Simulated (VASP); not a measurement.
**Si in VASP: the effect of exact exchange**

Crystal: Si.

```
Si
1.0
     0.00000    2.72185    2.72185
     2.72185    0.00000    2.72185
     2.72185    2.72185    0.00000
Si
2
Direct
  0.50000 0.50000 0.50000
  0.75000 0.75000 0.75000
```

Alike in all runs:

* Program: VASP 6.6.1
* Task: single point
* Functional: HSE(alpha, omega)
* Potentials or basis: VASP PAW PBE potentials, release 64 (Si)
* Cutoff: 520 eV
* k mesh: 4 × 4 × 4
* Occupations: fermi-dirac, width 0.05 eV
* Spin: no spin polarisation

```tsv
exact exchange	gap on the mesh (eV)	pressure (GPa)
0.05	0.83	1.5
0.1	0.96	1.1
0.15	1.09	0.8
0.2	?	?
0.25	1.36	0.0
0.3	1.50	-0.3
0.4	1.78	-1.0
0.5	2.07	-1.7
```

Q: What does the run with exact exchange 0.2 give?

A: gap on the mesh 1.22 eV; pressure 0.4 GPa.

Worked out: A straight line through the other rows of the gap on the mesh, of slope 2.75 eV per unit of exact exchange, gives 1.23 eV, against the run's 1.22. A straight line through the other rows of the pressure, of slope -7.09 GPa per unit of exact exchange, gives 0.4 GPa, against the run's 0.4.

Caveats: all runs use coarse meshes; the PAW data sets were made with another functional, which shifts forces and pressure a little.

A k mesh can miss the band edges.

Time and hardware: 8 timed runs behind this (HSE(alpha single point; inputs of 2 atoms) took 36 to 62 s of wall time each (median 49 s), on one MPI rank of Intel Xeon Platinum 8375C (Ice Lake). Launch command: `mpirun -np 1 vasp_std > vasp.out`. The hosts were shared, so the times are rough.
